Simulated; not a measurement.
Write the native input for the program that does the following.

```
Task                : band structure
Functional          : r2SCAN
Potentials or basis : all-electron LAPW, scalar-relativistic
Cutoff              : 316 eV (chosen from the basis error)
Basis error allowed : 0.001 eV/atom
k mesh              : 8 × 8 × 8
Occupations         : fermi-dirac, width 0.05 eV
Spin                : no spin polarisation
```

Crystal: Ge.

```
Ge
1.0
     0.00000    2.82891    2.82891
     2.82891    0.00000    2.82891
     2.82891    2.82891    0.00000
Ge
2
Direct
  0.75000 0.75000 0.75000
  0.50000 0.50000 0.50000
```

The input as run:

input.yaml

```yaml
crystal:
  lattice:
    - [0.0, 2.82891, 2.82891]
    - [2.82891, 0.0, 2.82891]
    - [2.82891, 2.82891, 0.0]
  atoms:
    - { symbol: Ge, position: [0.75, 0.75, 0.75] }
    - { symbol: Ge, position: [0.5, 0.5, 0.5] }
kpoints:
  mp_grid: { grid: [8, 8, 8] }
  band_path:
    path:
      - [0.0, 0.0, 0.0]
      - [0.5, 0.0, 0.5]
      - [0.5, 0.25, 0.75]
      - [0.375, 0.375, 0.75]
      - [0.0, 0.0, 0.0]
      - [0.5, 0.5, 0.5]
      - [0.625, 0.25, 0.625]
      - [0.5, 0.25, 0.75]
    npoints: 10
scf:
  occupations: { method: fermi_dirac, width: 0.05 }
hamiltonian:
  xc: r2scan
  pseudopotentials: { kind: all_electron, lapw: { basis_error: 0.001 } }
output:
  forces: true
  stress: true
  eigenvalues: true
```

Potentials or basis: all-electron LAPW, scalar-relativistic.

Run with:

```sh
$ dft run input.yaml --threads 1 --pin off --max-ram 3072MiB --backend cpu --events-out ev --progress --plain --runs-dir out
```

Results of the run:

| Quantity | Value |
| --- | --- |
| Pressure | 0.7 GPa |
| Band gap on the k mesh | 0.45 eV, direct |
| Band gap along the path | 0.45 eV, direct |

Run time: 15 s on 1 thread of AMD EPYC 7R43 64-Core Processor (Zen 3), on a shared host, peak memory 0.38 GiB.
